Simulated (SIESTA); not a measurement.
The system is MnPd.

```
Pd Mn
1.0
     2.87700    0.00000    0.00000
     0.00000    2.87700    0.00000
     0.00000    0.00000    3.58500
Pd Mn
1 1
Direct
  0.50000 0.50000 0.50000
  0.00000 0.00000 0.00000
```

```yaml
Program: SIESTA 5.4.2
Task: relaxation of cell and atoms
Functional: PBEsol
Potentials_or_basis: PseudoDojo 0.4 standard (PBEsol files)
Basis: DZP (energy shift 0.003 Ry; two zetas on semicore shells)
Grid_cutoff: 800 Ry
Energy_shift: 0.003 Ry
k_mesh: 7 × 7 × 6
Occupations: fermi-dirac, width 0.05 eV
Spin: collinear spin, ferromagnetic start
Starting_moments: "[0.0, 4.0] μB"
```

At the start: pressure -3.7 GPa; volume 14.84 Å³/atom.

Where does the relaxation end?

Over 15 steps the energy falls by 26.2 meV/atom and the volume is 14.50 Å³/atom (-2.2 %); space group P4/mmm (No. 123, to 0.05 Å); moment 4.47 μB per cell.

The path:
```csv
step,energy change (eV),largest force (eV/Å),pressure (GPa),volume (Å³)
1,0.0000,0.0000,-3.71,29.67
2,-0.0017,0.0000,-3.45,29.62
3,-0.0158,0.0000,0.24,28.93
4,-0.0125,0.0000,1.52,28.70
5,-0.0392,0.0000,0.56,28.85
6,-0.0490,0.0000,1.20,28.80
7,-0.0459,0.0000,-0.61,29.09
8,-0.0500,0.0000,0.62,28.91
9,-0.0494,0.0000,-0.33,29.06
10,-0.0517,0.0000,0.23,28.98
11,-0.0519,0.0000,-0.13,29.03
12,-0.0523,0.0000,0.06,29.00
13,-0.0524,0.0000,-0.04,29.01
14,-0.0524,0.0000,0.02,29.01
15,-0.0524,0.0000,-0.01,29.01
```

Final structure:
```
Pd Mn
1.0
     2.98800    0.00000    0.00000
     0.00000    2.98800    0.00000
     0.00000    0.00000    3.24926
Pd Mn
1 1
Direct
  0.50000 0.50000 0.50000
  0.00000 0.00000 0.00000
```

Caveat: short orbitals over semicore shells can move pressures by several GPa; the basis of atomic orbitals isn't converged, which shifts pressures, moduli and gaps.

Time and hardware: the PBEsol cell relaxation behind this (2 atoms in its input) took 14 min of wall time on one thread of Intel Xeon 6975P-C (Granite Rapids). Command: `siesta < MnPd.fdf > MnPd.out 2>&1`. The host was shared with other jobs, which can slow a run.
